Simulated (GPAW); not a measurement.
# NbB2 (P6/mmm) in GPAW: notebook, part 2 of 2

GPAW 26.7.0.

### 5 Relaxation of cell and atoms, RPBE+D3(BJ)

Input file run.py:

```python
from ase.calculators.mixing import SumCalculator
from ase.filters import FrechetCellFilter
from ase.io import read, write
from ase.optimize import BFGS
from dftd3.ase import DFTD3
from gpaw import GPAW, PW

atoms = read('NbB2.xyz')

calc = GPAW(mode=PW(800),
            xc='RPBE',
            kpts={'size': (10, 10, 8), 'gamma': True},
            occupations={'name': 'fermi-dirac', 'width': 0.05},
            nbands=21,
            convergence={'density': 1e-05, 'forces': 0.0001},
            maxiter=150,
            txt='gpaw.txt')
atoms.calc = SumCalculator([calc, DFTD3(method='rpbe', damping='d3bj')])
opt = BFGS(FrechetCellFilter(atoms), trajectory='relax.traj', logfile='-')
done = opt.run(fmax=0.05, steps=100)
calc.write('gs.gpw')
write('result.traj', atoms)
print('Converged:', done)
print('Cell:', atoms.cell.cellpar().round(4))
print('Volume:', round(atoms.get_volume(), 4))
print(atoms.get_scaled_positions().round(5))
```

Input file NbB2.xyz:

```xyz
3
Lattice="3.0860000000 0.0000000000 0.0000000000 -1.5430000000 2.6725543961 0.0000000000 0.0000000000 0.0000000000 3.3060000000" Properties=species:S:1:pos:R:3 pbc="T T T"
Nb     0.0000000000      0.0000000000      0.0000000000
B      1.5430000002      0.8908514653      1.6530000000
B     -0.0000000002      1.7817029308      1.6530000000
```

Potentials or basis: the program's PAW data sets (release 1.2.1) made for this functional, pw.

On the command line:

```bash
$ OMP_NUM_THREADS=1 python run.py
```

gpaw.txt:

```text
__  _  _
 | _ |_)|_||  |
 |__||  | ||/\| - 26.7.0

Input parameters:
  mode=PW(ecut=800.0),
  convergence={'density': 1e-05, 'forces': 0.0001},
  kpts=MonkhorstPack(size=(10, 10, 8), gamma=True),
  maxiter=150,
  nbands=21,
  occupations=Occupations(name='fermi-dirac', width=0.05),
  xc=XC(name='RPBE')

Diagonalizing LCAO Hamiltonian
Converting LCAO to pw mode

         B  B

       Nb

Atoms  # Å, Bohr magnetons
|   | symbol |         x |        y |        z |    initial magnetic moments |
|---|--------|-----------|----------|----------|-----------------------------|
| 0 |     Nb |  0.000000 | 0.000000 | 0.000000 | ( 0.0000,  0.0000,  0.0000) |
| 1 |      B |  1.543000 | 0.890851 | 1.653000 | ( 0.0000,  0.0000,  0.0000) |
| 2 |      B | -0.000000 | 1.781703 | 1.653000 | ( 0.0000,  0.0000,  0.0000) |

Unit cell  # Å
| periodic |         x |        y |        z |  lengths |     angles |
|----------|-----------|----------|----------|----------|------------|
|      yes |  3.086000 | 0.000000 | 0.000000 | 3.086000 |  90.000000 |
|      yes | -1.543000 | 2.672554 | 0.000000 | 3.086000 |  90.000000 |
|      yes |  0.000000 | 0.000000 | 3.306000 | 3.306000 | 120.000000 |

Number of symmetries: 24
Symmetry operations  # r_c * U_cc + t_c -> r_c
|    | kind |            matrix            |
|----|------|------------------------------|
|  0 |  σ   |  1, 1, 0,  0,-1, 0,  0, 0, 1 |
|  1 |  C2  |  1, 1, 0,  0,-1, 0,  0, 0,-1 |
|  2 |  C6  |  1, 1, 0, -1, 0, 0,  0, 0, 1 |
|  3 |  S6  |  1, 1, 0, -1, 0, 0,  0, 0,-1 |
|  4 |  E   |  1, 0, 0,  0, 1, 0,  0, 0, 1 |
|  5 |  σ   |  1, 0, 0,  0, 1, 0,  0, 0,-1 |
|  6 |  σ   |  1, 0, 0, -1,-1, 0,  0, 0, 1 |
|  7 |  C2  |  1, 0, 0, -1,-1, 0,  0, 0,-1 |
|  8 |  σ   |  0, 1, 0,  1, 0, 0,  0, 0, 1 |
[... 149 lines left out ...]
SCF iterations
|iter     | |      energy | eigst |  dens |force |
[... 348 lines left out ...]
|----|------|------------------------------|
|  0 |  σ   |  1, 1, 0,  0,-1, 0,  0, 0, 1 |
|  1 |  C2  |  1, 1, 0,  0,-1, 0,  0, 0,-1 |
|  2 |  C6  |  1, 1, 0, -1, 0, 0,  0, 0, 1 |
|  3 |  S6  |  1, 1, 0, -1, 0, 0,  0, 0,-1 |
|  4 |  E   |  1, 0, 0,  0, 1, 0,  0, 0, 1 |
|  5 |  σ   |  1, 0, 0,  0, 1, 0,  0, 0,-1 |
|  6 |  σ   |  1, 0, 0, -1,-1, 0,  0, 0, 1 |
|  7 |  C2  |  1, 0, 0, -1,-1, 0,  0, 0,-1 |
|  8 |  σ   |  0, 1, 0,  1, 0, 0,  0, 0, 1 |
[... 226 lines left out ...]
       Nb

Atoms  # Å, Bohr magnetons
|   | symbol |         x |         y |        z |    initial magnetic moments |
|---|--------|-----------|-----------|----------|-----------------------------|
| 0 |     Nb |  0.000000 | -0.000000 | 0.000000 | ( 0.0000,  0.0000,  0.0000) |
| 1 |      B |  1.490192 |  0.860363 | 1.592793 | ( 0.0000,  0.0000,  0.0000) |
| 2 |      B | -0.000000 |  1.720725 | 1.592793 | ( 0.0000,  0.0000,  0.0000) |

Unit cell  # Å
| periodic |         x |         y |        z |  lengths |     angles |
|----------|-----------|-----------|----------|----------|------------|
|      yes |  2.980384 | -0.000000 | 0.000000 | 2.980384 |  90.000000 |
|      yes | -1.490192 |  2.581088 | 0.000000 | 2.980384 |  90.000000 |
|      yes |  0.000000 |  0.000000 | 3.185585 | 3.185585 | 120.000000 |

Number of symmetries: 24
Symmetry operations  # r_c * U_cc + t_c -> r_c
|    | kind |            matrix            |
|----|------|------------------------------|
|  0 |  σ   |  1, 1, 0,  0,-1, 0,  0, 0, 1 |
|  1 |  C2  |  1, 1, 0,  0,-1, 0,  0, 0,-1 |
|  2 |  C6  |  1, 1, 0, -1, 0, 0,  0, 0, 1 |
|  3 |  S6  |  1, 1, 0, -1, 0, 0,  0, 0,-1 |
|  4 |  E   |  1, 0, 0,  0, 1, 0,  0, 0, 1 |
|  5 |  σ   |  1, 0, 0,  0, 1, 0,  0, 0,-1 |
|  6 |  σ   |  1, 0, 0, -1,-1, 0,  0, 0, 1 |
|  7 |  C2  |  1, 0, 0, -1,-1, 0,  0, 0,-1 |
|  8 |  σ   |  0, 1, 0,  1, 0, 0,  0, 0, 1 |
[... 225 lines left out ...]
       Nb

Atoms  # Å, Bohr magnetons
|   | symbol |         x |         y |        z |    initial magnetic moments |
|---|--------|-----------|-----------|----------|-----------------------------|
| 0 |     Nb |  0.000000 | -0.000000 | 0.000000 | ( 0.0000,  0.0000,  0.0000) |
| 1 |      B |  1.490555 |  0.860573 | 1.591761 | ( 0.0000,  0.0000,  0.0000) |
| 2 |      B | -0.000000 |  1.721145 | 1.591761 | ( 0.0000,  0.0000,  0.0000) |

Unit cell  # Å
| periodic |         x |         y |         z |  lengths |     angles |
|----------|-----------|-----------|-----------|----------|------------|
|      yes |  2.981111 | -0.000000 |  0.000000 | 2.981111 |  90.000000 |
|      yes | -1.490555 |  2.581718 | -0.000000 | 2.981111 |  90.000000 |
|      yes |  0.000000 |  0.000000 |  3.183521 | 3.183521 | 120.000000 |
[... 237 lines left out ...]
       Nb

Atoms  # Å, Bohr magnetons
|   | symbol |         x |        y |        z |    initial magnetic moments |
|---|--------|-----------|----------|----------|-----------------------------|
| 0 |     Nb |  0.000000 | 0.000000 | 0.000000 | ( 0.0000,  0.0000,  0.0000) |
| 1 |      B |  1.493977 | 0.862548 | 1.583042 | ( 0.0000,  0.0000,  0.0000) |
| 2 |      B | -0.000000 | 1.725097 | 1.583042 | ( 0.0000,  0.0000,  0.0000) |

Unit cell  # Å
| periodic |         x |         y |         z |  lengths |     angles |
|----------|-----------|-----------|-----------|----------|------------|
|      yes |  2.987955 | -0.000000 |  0.000000 | 2.987955 |  90.000000 |
|      yes | -1.493977 |  2.587645 | -0.000000 | 2.987955 |  90.000000 |
|      yes |  0.000000 | -0.000000 |  3.166083 | 3.166083 | 120.000000 |
[... 227 lines left out ...]
Forces  # eV/Ang
|        x |        y |       z |
|----------|----------|---------|
|  0.00000 |  0.00000 | 0.00000 |  # Nb   0
| -0.00000 | -0.00000 | 0.00000 |  # B    1
|  0.00000 |  0.00000 | 0.00000 |  # B    2

# Writing to gs.gpw (mode='')
```

stdout:

```text
Step          Energy          fmax
BFGS:    0      -31.420596        1.898619
BFGS:    1      -31.554615        1.494009
BFGS:    2      -31.728439        0.240405
BFGS:    3      -31.731305        0.127405
BFGS:    4      -31.731621        0.113374
BFGS:    5      -31.732793        0.008153
Converged: True
Cell: [  2.988    2.988    3.1661  90.      90.     120.    ]
Volume: 24.4794
[[0.      0.      0.     ]
 [0.66667 0.33333 0.5    ]
 [0.33333 0.66667 0.5    ]]
```

Results:

| Property | Result |
| --- | --- |
| Free energy | -31.7373 eV |
| Relaxed volume | 8.16 Å³/atom |
| Relaxed cell | a = 2.988 Å, b = 2.988 Å, c = 3.166 Å, α = 90.00°, β = 90.00°, γ = 120.00° |
| Space group after relaxing (to 0.05 Å) | P6/mmm (No. 191) |
| Energy gained by relaxing | 104.1 meV/atom |
| Ionic steps | 6 |
| Pressure after relaxing | 0.0 GPa |
| Band gap on the k mesh | none (metal or under the smearing width) |
| Dispersion energy per atom | -2.541 eV |

Step by step:
| step | energy change (eV) | largest force (eV/Å) | pressure (GPa) | volume (Å³) |
| --- | --- | --- | --- | --- |
| 1 | 0.0000 | 0.0000 | -33.25 | 27.27 |
| 2 | -0.1340 | 0.0000 | -26.22 | 26.54 |
| 3 | -0.3078 | 0.0000 | 3.40 | 24.28 |
| 4 | -0.3107 | 0.0000 | -0.21 | 24.51 |
| 5 | -0.3110 | 0.0000 | -0.17 | 24.50 |
| 6 | -0.3122 | 0.0000 | 0.02 | 24.48 |

Final structure:
```
Nb B
1.0
     2.98795    0.00000    0.00000
    -1.49398    2.58764    0.00000
     0.00000    0.00000    3.16608
Nb B
1 2
Direct
  0.00000 0.00000 0.00000
  0.66667 0.33333 0.50000
  0.33333 0.66667 0.50000
```

Caveat: the real-space grid changes only in steps as the cell moves; the volume moved by -10 % from the deposited cell, more than functionals usually miss; pairwise dispersion overbinds metals, which lowers pressure and volume.

### 6 Overview

```csv
task,level,potentials or basis,cell,smearing,optimizer,fmax,max steps,convergence,gap on the mesh (eV),pressure (GPa)
single point,PBE,"GPAW PAW data sets (gpaw-data 1.2.1), pw",as given,gaussian 0.013 eV,-,-,-,-,none,5.1
single point,PBE,"GPAW PAW data sets (gpaw-data 1.2.1), pw",as given,gaussian 0.014 eV,-,-,-,-,none,5.1
single point,PBE,"GPAW PAW data sets (gpaw-data 1.2.1), pw",as given,gaussian 0.015 eV,-,-,-,-,none,5.1
relaxation of cell and atoms,RPBE+D3(BJ),"the program's PAW data sets (release 1.2.1) made for this functional, pw",relaxed,fermi-dirac 0.05 eV,BFGS,0.05 eV/Å,100,density=1e-05 forces=0.0001,none,0.0
```

Alike in all rows: no spin polarisation; k mesh 10 × 10 × 8; cutoff (eV) 800.

Caveats: the real-space grid changes only in steps as the cell moves (some runs); the volume moved by -10 % from the deposited cell, more than functionals usually miss (some runs); pairwise dispersion overbinds metals, which lowers pressure and volume (some runs).

Absolute energies hang on the potentials; compare differences alone.
